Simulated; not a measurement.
# Molecular dynamics of NaTaO₃

Level of theory: DFT, PBE, scalar-relativistic, no spin polarisation; plane waves to 420 eV with PAW datasets, Γ-centred 3×3×4 mesh, 0.05 eV Gaussian smearing. The datasets are the program's generated set soft_2.

The chain of runs began from a cell as deposited in COD, expanded in volume.

A 1×1×1 supercell of the relaxed crystal (10 atoms) starts from its ideal positions with Maxwell–Boltzmann velocities for 600 K; NVT with a Nosé–Hoover thermostat, time step 3.0 fs.

```xyz
10
Lattice="5.545 0.000 0.000 0.000 5.545 0.000 0.000 0.000 3.984" Properties=species:S:1:pos:R:3 pbc="T T T"
Na    5.545    2.772    1.992
Na    2.772    0.000    1.992
Ta    5.545    0.000    0.000
Ta    2.772    2.772    0.000
O     5.545    0.000    1.992
O     2.772    2.772    1.992
O     1.644    4.417    0.000
O     1.128    1.644    0.000
O     3.901    1.128    0.000
O     4.417    3.901    0.000
```

How do temperature, potential energy and pressure develop over the first steps?

Kinetic energy flows into the lattice: the temperature goes from 600 K to a minimum of 187 K at 45 fs and stands at 320 K after 60 fs, with the potential energy 37 meV/atom over the start. Starting from the bottom of their wells, the modes swing together and trade kinetic for potential energy, and the thermostat adds or takes energy besides: kinetic plus potential energy has changed by 4 meV/atom at the last step. The run is far too short for thermal averages. The temperature counts 3N − 3 degrees of freedom, and the pressure holds the kinetic part.

```tsv
t (fs)	T (K)	E_pot − E_pot(0) (meV/atom)	P (GPa)	rms shift (Å)	drift of the conserved energy (meV/atom)
0.0	600	0.0	0.70	0.000	0.00
3.0	584	1.9	0.91	0.023	0.02
6.0	539	7.2	1.22	0.046	0.09
9.0	474	14.9	1.56	0.067	0.20
12.0	405	23.0	1.85	0.086	0.30
15.0	345	30.2	2.02	0.104	0.37
18.0	303	35.1	2.04	0.119	0.38
21.0	282	37.6	1.95	0.133	0.34
24.0	276	38.4	1.81	0.145	0.28
27.0	277	38.3	1.72	0.156	0.22
30.0	278	38.4	1.74	0.166	0.17
33.0	271	39.4	1.93	0.176	0.14
36.0	253	41.8	2.26	0.186	0.16
39.0	227	45.1	2.67	0.194	0.23
42.0	201	48.5	3.05	0.201	0.31
45.0	187	50.4	3.29	0.206	0.38
48.0	193	49.9	3.29	0.209	0.37
51.0	219	47.2	3.06	0.211	0.30
54.0	255	43.3	2.65	0.210	0.22
57.0	292	39.6	2.17	0.209	0.16
60.0	320	37.0	1.72	0.207	0.15
```

At t = 54.0 fs the atoms stand as follows. Give the forces (eV/Å).
```xyz
10
Lattice="5.545 0.000 0.000 0.000 5.545 0.000 0.000 0.000 3.984" Properties=species:S:1:pos:R:3 pbc="T T T"
Na    5.323    2.520    2.122
Na    2.996   -0.160    1.879
Ta    5.541    0.036   -0.003
Ta    2.728    2.770    0.022
O     5.812    0.169    1.874
O     2.968    2.621    2.016
O     1.646    4.354   -0.038
O     1.135    1.747   -0.016
O     3.979    1.159   -0.065
O     4.407    4.033   -0.029
```

```tsv
atom	Fx	Fy	Fz
Na1	0.32	0.38	-0.23
Na2	-0.42	0.19	0.20
Ta3	1.13	-0.48	-0.33
Ta4	-0.20	-0.13	0.06
O5	-0.70	-0.41	1.29
O6	-0.29	0.63	-0.75
O7	0.27	0.61	-0.14
O8	0.02	-0.31	-0.18
O9	0.05	-0.15	0.07
O10	-0.18	-0.32	0.01
```

It took roughly 7 core-minutes on a shared host.

For elements this heavy, spin–orbit coupling would shift levels and gaps; it isn't included here.
